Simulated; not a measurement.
A plane-wave DFT run (scalar-relativistic PAW potentials unless the input names others): input and command.

```yaml
crystal:
  lattice:
    - [3.8679403874, 0.0, 0.0]
    - [0.0, 3.8679403607, 0.0004546689]
    - [0.0, -1.9331483226, 7.1327544707]
  atoms:
    - { symbol: Zr, position: [0.25, 0.1033852016, 0.2068005119] }
    - { symbol: Zr, position: [0.75, 0.8966147984, 0.7931994881] }
    - { symbol: Si, position: [0.75, 0.5552341331, 0.1105340131] }
    - { symbol: Si, position: [0.25, 0.4447658669, 0.8894659869] }
    - { symbol: Si, position: [0.25, 0.7497604636, 0.5000178388] }
    - { symbol: Si, position: [0.75, 0.2502395364, 0.4999821612] }
basis:
  ecutwfc: 420
kpoints:
  mp_grid: { grid: [9, 9, 5] }
hamiltonian:
  xc: pbe
scf:
  occupations: { method: fixed }
  max_iter: 50
output:
  forces: true
  eigenvalues: true
  stress: true
```

```bash
dft run input.yaml --threads 4 --pin off --max-ram 8192MiB --backend cpu --events-out ev --progress --plain --runs-dir out
```

Abridged log:
```
Pseudopotentials: kind: paw
Pseudopotential: Zr, paw, valence charge 12, recommended cutoff 420 eV (normal)
Pseudopotential: Si, paw, valence charge 4, recommended cutoff 420 eV (normal)
Functional definition: PBE
Crystal: 6 atoms, lattice volume = 106.716 Å³
Basis set: ecut = 420 eV, 2105 PW (Γ), exchange–correlation on 54×54×100 points (8 copies of the dense FFT grid, shifted against one another)
Bands: 26, of which v1, the nominal top of the filled ones, is band 20 counted from 1 (19 counted from 0)
Symmetry: 4 space group operations
Space group: P21/m (ITA 11), of the structure as read, at distance tolerance 4.7e-5 Å
k-points: 115 of 405
Initial density: superposition of atomic densities (neutral atoms: chi_scale 0, normalization atom), corrected by the library's trained network
Initial wavefunctions: pseudopotential atomic-orbital guess
Functional: x = pbe(κ = 0.804, μ = 0.21951497), c = pbe(β = 0.06672455)
SCF iter   1: F=—  HF=-10914.491001 eV  |F-HF|=—  |Δ(HF+E_count)|=         —  Δρ=3.14e-3  dr2=1.72e-2  ethr=1.77e-3  ⟨swp⟩=4.7  Hψ=12683  notcnv=0  defer=425
SCF iter   2: F=—  HF=-10914.488837 eV  |F-HF|=—  |Δ(HF+E_count)|=   2.16e-3  Δρ=1.43e-3  dr2=1.75e-3  ethr=4.30e-5  ⟨swp⟩=2.3  Hψ=4875  notcnv=0  defer=460
SCF iter   3: F=—  HF=-10914.489132 eV  |F-HF|=—  |Δ(HF+E_count)|=   2.95e-4  Δρ=4.94e-4  dr2=1.66e-4  ethr=4.38e-6  ⟨swp⟩=2.6  Hψ=4599  notcnv=0  defer=460
SCF iter   4: F=—  HF=-10914.489184 eV  |F-HF|=—  |Δ(HF+E_count)|=   5.11e-5  Δρ=4.43e-5  dr2=2.45e-6  ethr=4.16e-7  ⟨swp⟩=2.2  Hψ=4406  notcnv=0  defer=416
SCF iter   5: F=—  HF=-10914.489160 eV  |F-HF|=—  |Δ(HF+E_count)|=   2.31e-5  Δρ=1.13e-5  dr2=1.98e-7  ethr=6.12e-9  ⟨swp⟩=2.1  Hψ=4243  notcnv=0  defer=223
SCF iter   6: F=-10914.489160 eV  HF=-10914.489160 eV  |F-HF|=8.29e-10  |Δ(HF+E_count)|=  9.28e-11  Δρ=2.21e-6  dr2=4.36e-9  ethr=2.50e-10  ⟨swp⟩=10.4  Hψ=14720  notcnv=0
SCF 1 converged in 6 iterations: F = -10914.489160 eV  dr2 = 4.36e-9
SCF converged after 6 iterations
Free energy (F): -10914.489160 eV
Harris-Foulkes:  -10914.489160 eV  (|F-HF|=8.29e-10)
Internal energy: -10914.489160 eV  (E = F + TS)
E sigma→0 (E₀):  -10914.489160 eV
Fermi energy:    12.027807 eV
--- Forces (eV/Å), atoms counted from 1 ---
  atom   1  Zr     0.00000000    -0.01755777    -0.12618318
  atom   2  Zr     0.00000000     0.01755777     0.12618318
  atom   3  Si     0.00000000     0.00514392     0.01287464
  atom   4  Si     0.00000000    -0.00514392    -0.01287464
  atom   5  Si     0.00000000    -0.00264894    -0.03625652
  atom   6  Si     0.00000000     0.00264894     0.03625652
--- Stress (GPa, compression-positive) ---
      -12.412192       0.000000       0.000000
        0.000000      -9.569589       0.014419
        0.000000       0.014419       0.704566
  P = ⅓ Tr σ = -7.0924 GPa (-70.924 kbar)
```

**Question.** What should be changed?

**Answer.** The fault is fixed occupations on a metal: they fill the same number of bands at every k-point, while the true filling differs from point to point (scf.occupations: {"method": "gaussian", "width": 0.1} → {"method": "fixed"}, the first being the value of the sound run). Setting it back cures it. The run converged all the same, with an energy at zero smearing 8.18 meV/atom above the reference's, pressure -7.09 GPa, largest force 0.127 eV/Å, no gap on the mesh, so convergence alone doesn't show that an input is right. A reference run on usual settings, whose relaxation ended at this geometry, converged, and the end of its own relaxation has pressure -7.33 GPa, largest force 0.007 eV/Å, no gap on the mesh (its cell was held, or driven to that pressure on purpose).

The run took 2.7 s on 4 threads of Intel(R) Xeon(R) 6975P-C (Granite Rapids), with other jobs on the host, peak memory 0.6 GiB.